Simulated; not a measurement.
## Compressing CsHgBr₃: a fit and a missing row

CsHgBr₃, Pm-3m, a = 5.534 Å. The structure is a COD entry; whether it is the stable form wasn't checked. The program: PBEsol, PAW, 420 eV, Γ-centred 6×6×6 mesh on 5 atoms, Gaussian smearing 0.10 eV; no spin polarisation. Symmetry fixes shape and atoms, so the cell is only scaled; pressure is positive in compression.

| V (Å³/atom) | P (GPa) |
| --- | --- |
| 29.828 | 5.12 |
| 30.844 | ? |
| 31.861 | 2.08 |
| 32.878 | 0.94 |
| 33.895 | -0.01 |
| 34.912 | -0.80 |
| 35.929 | -1.45 |
| 37.284 | -2.14 |

Task: Take V0 = 33.895 Å³/atom, count pressures from its P0 = -0.01 GPa, fit the third-order Birch–Murnaghan form to the other rows, and predict the missing pressure.

Result: With the Eulerian strain f = ½[(V0/V)^(2/3) − 1] and y = (P − P0)/[3f(1 + 2f)^(5/2)], the form is the line y = B0 + 1.5 B0 (B0′ − 4) f. Rows (f, y): 0.04447, 31.1; 0.02106, 29.8; 0.01026, 29.3; -0.00976, 28.3; -0.01905, 27.8; -0.03078, 27.0. Means f = 0.002700, y = 28.883; Σ(Δf)² = 0.003888, ΣΔfΔy = 0.2065; the slope is their ratio. y = 28.74 + 53.10 f GPa, so B0 = 28.7 GPa and B0′ = 4 + 2 × (53.10)/(3 × 28.74) = 5.23. At V = 30.844, f = 0.03245, y = 30.46 and P = 3.46 GPa. The run gave 3.46 GPa, the same to the digits shown.

Spin–orbit coupling is left out, which can shift energies with elements as heavy as these.

Symmetry holds off the tilts and polar distortions that many cubic perovskites undergo.

Wall times with 5 atoms in the input, where recorded: PBEsol single point (7 runs), 4.7 to 7.3 s each on one thread of Arm Neoverse V2; PBEsol cell relaxation, 17 s on one thread of Arm Neoverse V1. Launch command: `dft run input.yaml --threads 1 --pin off --max-ram 2560MiB --backend cpu --events-out ev --progress --plain --runs-dir out`. This isn't a like-for-like benchmark. The hosts were shared, and the program was a development build.
